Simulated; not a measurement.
# TlSe: from the listed structure to its properties

This session takes TlSe and sets out to relax cell and atoms and see whether it has a gap, which orbitals make up the states near it and how charge is shared.

Method: DFT PBE+D3(BJ), scalar-relativistic, plane waves, PAW.

**Measured values to compare with.**

A printed reference work, data compilation reports, for a bulk crystal of TlSe: lattice constant a 8.02 Å.

The runs below are set against these values where they give the same quantity.

**1. The system as given**

The structure is tetragonal, space group I4/mcm (No. 140). Conventional cell: a = 8.020 Å, b = 8.020 Å, c = 6.971 Å, α = 90.00°, β = 90.00°, γ = 90.00°. Tl (site symmetry 422) is surrounded by 8 Se at 3.43 Å and 2 Tl at 3.49 Å. Around Tl (site symmetry -42m) lie 4 Se at 2.67 Å. Se (site symmetry m2m) has 6 Tl at 2.67 to 3.43 Å as nearest neighbours.

As a file:

```xyz
8
Lattice="-4.0100 4.0100 3.4855 4.0100 -4.0100 3.4855 4.0100 4.0100 -3.4855" Properties=species:S:1:pos:R:3 pbc="T T T"
Tl    0.0000    0.0000    1.7428
Tl    0.0000    0.0000    5.2283
Tl    0.0000    4.0100    1.7428
Tl    4.0100    0.0000    1.7428
Se    1.4308    5.4408    0.0000
Se    2.5792    1.4308    0.0000
Se    2.5792   -1.4308    3.4855
Se    1.4308    2.5792    3.4855
```

The structure comes from the Crystallography Open Database.

**2. Probe: one point at the start**

input.yaml reads:

```yaml
crystal:
  lattice:
    - [-4.01, 4.01, 3.4855]
    - [4.01, -4.01, 3.4855]
    - [4.01, 4.01, -3.4855]
  atoms:
    - { symbol: Tl, position: [0.25, 0.25, 0.0] }
    - { symbol: Tl, position: [0.75, 0.75, 0.0] }
    - { symbol: Tl, position: [0.75, 0.25, 0.5] }
    - { symbol: Tl, position: [0.25, 0.75, 0.5] }
    - { symbol: Se, position: [0.6784, 0.1784, 0.8568] }
    - { symbol: Se, position: [0.1784, 0.3216, 0.5] }
    - { symbol: Se, position: [0.3216, 0.8216, 0.1432] }
    - { symbol: Se, position: [0.8216, 0.6784, 0.5] }
basis:
  ecutwfc: 420
kpoints:
  mp_grid: { grid: [4, 4, 4] }
hamiltonian:
  xc: pbe
  dispersion: d3bj
scf:
  occupations: { method: gaussian, width: 0.1 }
output:
  forces: true
  stress: true
  eigenvalues: true
```

Started as:

```console
> dft run input.yaml --threads 4 --pin off --max-ram 10240MiB --backend cpu --events-out ev --progress --plain --runs-dir out
```

Standard output, shortened:

```text
Warning: RAYON_NUM_THREADS=4 ignored (pool sized by the plan → 4); use --threads N
[...]
Pseudopotentials: kind: paw
Pseudopotential: Tl, paw, valence charge 13, recommended cutoff 420 eV (normal), Tl.paw
Pseudopotential: Se, paw, valence charge 16, recommended cutoff 420 eV (normal), Se.paw
Functional definition: PBE
[...]
Crystal: 8 atoms, lattice volume = 224.189 Å³
Basis set: ecut = 420 eV, 4351 PW (Γ), exchange–correlation on 90×90×90 points (8 copies of the dense FFT grid, shifted against one another)
Bands: 70, of which v1, the nominal top of the filled ones, is band 58 counted from 1 (57 counted from 0)
Symmetry: 16 space group operations
Space group: I4/mcm (ITA 140), of the structure as read, at distance tolerance 6.1e-5 Å
[...]
Entropy (-TS):   -0.000023 eV (-0.003 meV/atom)
Fermi energy:    8.696766 eV
[...]
--- Forces (eV/Å), atoms counted from 1 ---
  atom   1  Tl    -0.00000000     0.00000000     0.00000000
  atom   2  Tl    -0.00000000     0.00000000     0.00000000
  atom   3  Tl     0.00000000     0.00000000     0.00000000
  atom   4  Tl     0.00000000     0.00000000     0.00000000
  atom   5  Se     0.29217978     0.29217978     0.00000000
  atom   6  Se    -0.29217978     0.29217978     0.00000000
  atom   7  Se    -0.29217978    -0.29217978     0.00000000
  atom   8  Se     0.29217978    -0.29217978     0.00000000
[...]
--- Stress (GPa, compression-positive) ---
        1.118820      -0.000000       0.000000
       -0.000000       1.118820       0.000000
        0.000000       0.000000       1.795342
  P = ⅓ Tr σ = 1.3443 GPa (13.443 kbar)
--- Band table (eV; the first three rows and the last of 13) ---
[...]
```

It took 2.8 s on 4 threads of an x86-64 CPU, shared host; peak memory 0.79 GiB.

Read-out: pressure 1.3 GPa, largest force 0.41 eV/Å, gap on this mesh 0.46 eV. By this gap the next run takes a mesh of 8×8×8 and a smearing of 0.02 eV.

(Continued in part 2 of 3.)
